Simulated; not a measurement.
# Gd on an In site in In2O3

Computed with a plane-wave PAW code (scalar-relativistic, PAW set soft_2): PBE, collinear spin, 420 eV cutoff, k-mesh 2×2×2 shifted by half a step.

The relaxed host crystal (Kohn–Sham gap 0.96 eV):

```cif
data_structure
_symmetry_space_group_name_H-M 'P 1'
_symmetry_Int_Tables_number 1
_cell_length_a 5.8786
_cell_length_b 5.8786
_cell_length_c 5.8786
_cell_angle_alpha 56.614
_cell_angle_beta 56.614
_cell_angle_gamma 56.614
_cell_volume 132.41
loop_
_atom_site_label
_atom_site_type_symbol
_atom_site_fract_x
_atom_site_fract_y
_atom_site_fract_z
_atom_site_occupancy
In1 In 0.64280 0.64280 0.64280 1
In2 In 0.85720 0.85720 0.85720 1
In3 In 0.35720 0.35720 0.35720 1
In4 In 0.14280 0.14280 0.14280 1
O1 O 0.04657 0.75000 0.45343 1
O2 O 0.75000 0.45343 0.04657 1
O3 O 0.45343 0.04657 0.75000 1
O4 O 0.95343 0.25000 0.54657 1
O5 O 0.54657 0.95343 0.25000 1
O6 O 0.25000 0.54657 0.95343 1
```

Supercell of 40 atoms, rows of the matrix [[-1,1,1],[1,-1,1],[1,1,-1]] times the cell vectors; Gd on an In site at (0.643, 0.643, 0.643) in fractions of the cell above. Atoms are relaxed at the host's cell.

Distances from the Gd atom (Å), by shell of the perfect crystal:

```csv
shell,perfect crystal,"relaxed, charge 0"
3 O,2.16,2.23
3 O,2.29,2.38
1 In,3.16,3.26
3 In,3.30,3.34
```

```tsv
charge	moment of the cell (μB)	moment on Gd (μB)	4f electrons on Gd	gap of the cell on the mesh (eV)	carriers
0	7.00	6.76	7.1	2.48	none in the bands
```

On this mesh the host's own supercell has a gap of 2.39 eV.

**Question.** What do these numbers say about the valence and the carriers?

**Answer.** The moment on Gd matches Gd3+ (4f7) at charge 0.

Formation energy of the neutral defect: -4.42 eV, taking atoms from and to the elements' standard states (no corrections for gases), so it belongs to those chemical potentials alone.

A negative value doesn't mean that the atoms enter by themselves: with the elements as reservoirs, compounds of them would form first.

Caveats: Gd without a U keeps its half-filled shell, but its 4f levels lie too near the Fermi level; open f or d shells may hold a state above the lowest; semilocal functionals make gaps too small, which shifts levels too; small supercell, so energies and levels can be off by tenths of an eV; the atoms kept the symmetry of the start, so a distorted state could lie lower.

Gd substitutes for In as an isovalent ion: Gd3+ replaces In3+, so the neutral cell needs no compensating carrier, and the cell moment of 7.00 μB is the spin of a half-filled 4f shell. The slightly smaller moment on Gd probably reflects how spin density is divided between the atom and its surroundings, not a different valence.

The larger radius of Gd3+ explains the relaxation. Both oxygen shells move outward, from 2.16 to 2.23 Å and from 2.29 to 2.38 Å, and the listed In neighbours are pushed away too. The negative formation energy mainly reflects the strong affinity of electropositive Gd for oxygen compared with that of In.

The supercell gaps far exceed the host's 0.96 eV, probably because the shifted mesh misses the strongly dispersive, In 5s-derived conduction minimum at the zone centre. The step from 2.39 to 2.48 eV is therefore no evidence that Gd widens the fundamental gap. Nor does a single Gd moment per cell establish any magnetic order between dopants.

Time and hardware: 4 of the runs behind this (inputs of 10 to 40 atoms) took 2.6 to 74 s of wall time each, on 8 threads of Arm Neoverse V1. For example: PBE single point (40 atoms), 2.6 s; PBE cell relaxation (10 atoms), 20 s; PBE relaxation (40 atoms), 74 s. Launch command: `dft run input.yaml --threads 8 --pin off --max-ram 16384MiB --backend cpu --events-out ev --progress --plain --runs-dir out`. Each time covers all that its run computed. The machines were shared with other jobs. The program was a development build.
